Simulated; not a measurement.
# AlN with Co replacing Al: Gradients and hyperfine constants around a point defect

Defect: Co replacing Al, cell charge -1, 32 atoms; a supercell of AlN (wurtzite type, P6_3mc) built from a structure deposited in the COD, with the ions relaxed around the defect (PBE).

```xyz
32
Lattice="6.2260 0.0000 0.0000 -3.1130 5.3919 0.0000 0.0000 0.0000 9.9620" Properties=species:S:1:pos:R:3 pbc="T T T"
Co    0.0026    1.7999    0.0398
Al    0.0021    1.7994    4.9495
Al   -1.5431    4.5019   -0.0152
Al   -1.5544    4.4953    4.9791
Al    3.1153    1.7865   -0.0152
Al    3.1151    1.7994    4.9792
Al    1.5475    4.5020   -0.0152
Al    1.5586    4.4953    4.9792
Al    1.5560    0.9022    2.4830
Al    1.5563    0.9022    7.4821
Al    0.0021    3.5937    2.4830
Al    0.0022    3.5940    7.4820
Al    4.6741    0.9022    2.4830
Al    4.6741    0.9022    7.4822
Al    3.1151    3.5967    2.4713
Al    3.1152    3.5968    7.4784
N     0.0020    1.7993    2.0536
N     0.0022    1.7995    6.8529
N    -1.5535    4.4958    1.9024
N    -1.5615    4.4913    6.8653
N     3.1151    1.7984    1.9024
N     3.1152    1.8077    6.8653
N     1.5577    4.4958    1.9024
N     1.5658    4.4913    6.8653
N     1.5709    0.8937    4.3968
N     1.6173    0.8670    9.3400
N     0.0021    3.6108    4.3968
N     0.0022    3.6647    9.3399
N     4.6593    0.8937    4.3968
N     4.6134    0.8672    9.3402
N     3.1151    3.5967    4.3773
N     3.1152    3.5968    9.3740
```

Atoms are numbered from 1 in the order listed; like atoms form one site, named after its first atom.

The defect sits at fractional position (0.1673, 0.3338, 0.0040).

The numbers come from a DFT calculation (PBE, plane waves and PAW, scalar-relativistic, collinear spin, 420 eV cutoff, Γ-centred 4×4×2 k-points, Fermi–Dirac smearing 0.01 eV, cell charge -1). Start moments as typed (μB): 3 on each Co, none on the rest.

Conventions: |V_zz| ≥ |V_yy| ≥ |V_xx|, η = (V_xx − V_yy)/V_zz, C_Q = eQV_zz/h.

Moments used: Q(59Co) = 420.0 mb; Q(14N) = 20.44 mb; Q(27Al) = 146.6 mb.

A_iso = (2μ₀/3) g_e μB g_N μN ρ_s(0)/(2S h), the Fermi-contact part, from the all-electron spin density at the nucleus; none is given for heavy atoms that carry spin.

The last gradient column comes from a run on the pure host: its own cell of 4 atoms at the same lattice, PBE, 12×12×7 k-points, ions relaxed with PBE. Small differences can come from the two k-meshes. Its pressure is 4 GPa.

Q: List the sites by distance from the defect with their parameters.

A: The cell carries 3 unpaired electrons (S = 3/2).

| site | atoms alike | distance (Å) | to the next image (Å) | V_zz (10²¹ V/m²) | η | C_Q (MHz) | V_zz (η) in the pure host | m (μB) | A_iso (MHz) |
| --- | --- | --- | --- | --- | --- | --- | --- | --- | --- |
| Co | 1 | 0.00 | 6.23 | -0.54 | 0.02 | -5.47 | Al 0.48 (0.00) | 2.12 | -98.8 (59Co) |
| N26 | 3 | 1.98 | 4.75 | 0.53 | 0.20 | 0.261 | -0.017 (0.00) | 0.08 | 4.9 (14N) |
| N17 | 1 | 2.01 | 6.54 | 0.63 | 0.00 | 0.309 | -0.017 (0.00) | 0.06 | 3.7 (14N) |
| Al9 | 3 | 3.03 | 5.35 | -1.32 | 0.94 | -4.67 | 0.48 (0.00) | 0.00 | 2.4 (27Al) |
| Al10 | 3 | 3.09 | 5.38 | -0.86 | 0.01 | -3.06 | 0.48 (0.00) | 0.00 | 1.8 (27Al) |
| Al3 | 3 | 3.11 | 3.11 | 1.32 | 0.05 | 4.68 | 0.48 (0.00) | 0.00 | 3.9 (27Al) |
| N18 | 1 | 3.15 | 6.81 | -0.20 | 0.00 | -0.100 | -0.017 (0.00) | 0.01 | 0.6 (14N) |
| N19 | 3 | 3.63 | 3.63 | 0.12 | 0.54 | 0.060 | -0.017 (0.00) | 0.00 | -0.1 (14N) |
| N32 | 1 | 3.65 | 3.65 | 0.24 | 0.00 | 0.119 | -0.017 (0.00) | 0.00 | -0.2 (14N) |
| N31 | 1 | 5.63 | 5.63 | -0.18 | 0.00 | -0.091 | -0.017 (0.00) | 0.00 | 0.2 (14N) |
| Al4 | 3 | 5.84 | 5.84 | 0.26 | 0.37 | 0.937 | 0.48 (0.00) | 0.00 | 0.7 (27Al) |

The nearest sites are listed, then the nearest (where missing) and the farthest of each element: 11 of 16 sites, with |V_zz| up to 0.79 on the others.

Against the pure host, among the host's own atoms, the gradient tensor moves most on Al10 at 3.09 Å, by 1.30 along its most changed direction (V_zz from 0.48 to -0.86); on Al4, the farthest listed (5.84 Å), it moves by 0.29. On Al9 the largest value lies along another axis than in the host, so the two V_zz can't be compared directly. On Al10 the defect's part outweighs the host's, and V_zz turns sign along the same axis.

The impurity has 4 N at 1.98–2.01 Å; also 1 N at 3.15 Å.

The defect repeats with the cell of 32 atoms, so it feels its images. Al3, N19, N32, N31 and Al4 lie about as near to a second image as to the first, so V_zz and η there (zeros too) aren't those beside a lone defect. The centre was started off its lattice site, so that it could distort. A uniform background compensates the cell's charge. With these PAW files V_zz is typically within 2 to 3 % of all-electron values, but misses above 10 % occur on Co. Where η is near 1 the sign of V_zz means little. Semilocal functionals spread defect spins too far and underestimate core polarisation. Measured constants also hold orbital terms, which on transition-metal ions can be as large as the contact part and opposite in sign. On Co A_iso is a small difference of large parts, and can be wrong severalfold and even in sign.

The relaxation (5 steps) took 2 min of wall time (7.4 min of CPU time) and 1.9 GiB at its peak, on 4 threads of Intel Xeon 6975P-C (Granite Rapids) (x86_64; 16 cores open to the job, memory cap 8.0 GiB, no GPU), a shared host with a load of 1.1 a core.
